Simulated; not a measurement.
All numbers below come from DFT PBE, scalar-relativistic, plane waves, PAW. All cells share a 420 eV cutoff and Γ-centred k meshes spaced at most about 0.3 Å⁻¹ (about 0.25 or finer for metals, 2π included). No spin polarisation.

These are static total energies at zero pressure.

Question: Which of these relaxed structures of La3AlN is the lowest in energy?
A.

```
La Al N
1.0
     8.12487    0.00000    0.00000
    -4.06243    7.03634    0.00000
     0.00000    0.00000    4.02484
La Al N
3 1 1
Direct
  0.83600 0.16400 0.50000
  0.83600 0.67200 0.50000
  0.32800 0.16400 0.50000
  0.00000 0.00000 0.00000
  0.00000 0.00000 0.50000
```

B.

```
La Al N
1.0
     3.54354    0.00000    0.00000
    -1.77177    3.06879    0.00000
     0.00000    0.00000   11.87494
La Al N
3 1 1
Cartesian
  0.0000 2.0459 3.4244
  0.0000 2.0459 8.4505
  0.0000 0.0000 0.0000
  1.7718 1.0229 5.9375
  0.0000 2.0459 5.9375
```

Answer: B. The other, A, lies 0.40 eV/atom higher. Forms: B P-6m2; A P-6m2. Counting Al or La atoms around N (for each partner element, those within 1.25 times its shortest distance or 1.15 times the sum of covalent radii, where it is the nearest in units of that sum or under 1.3; a plus sign parts groups by distance over the sum of covalent radii): B has N 2+3; A has N 3+2. Both come from invented guesses. The lowest form computed isn't among them: it has the antiperovskite type, space group Pm-3m (No. 221), 26.5 Å³/atom, is reached from a Materials Project cell and lies 0.43 eV/atom below the best shown.

A magnetic state wasn't ruled out in cells without spin, among them P-6m2 at 25.8 Å³/atom, P-6m2 at 46.0 Å³/atom. Cells relaxed within their symmetry can be saddle points. Some structure types and database cells were kept out of the candidates from the start, so a known form may be missing.
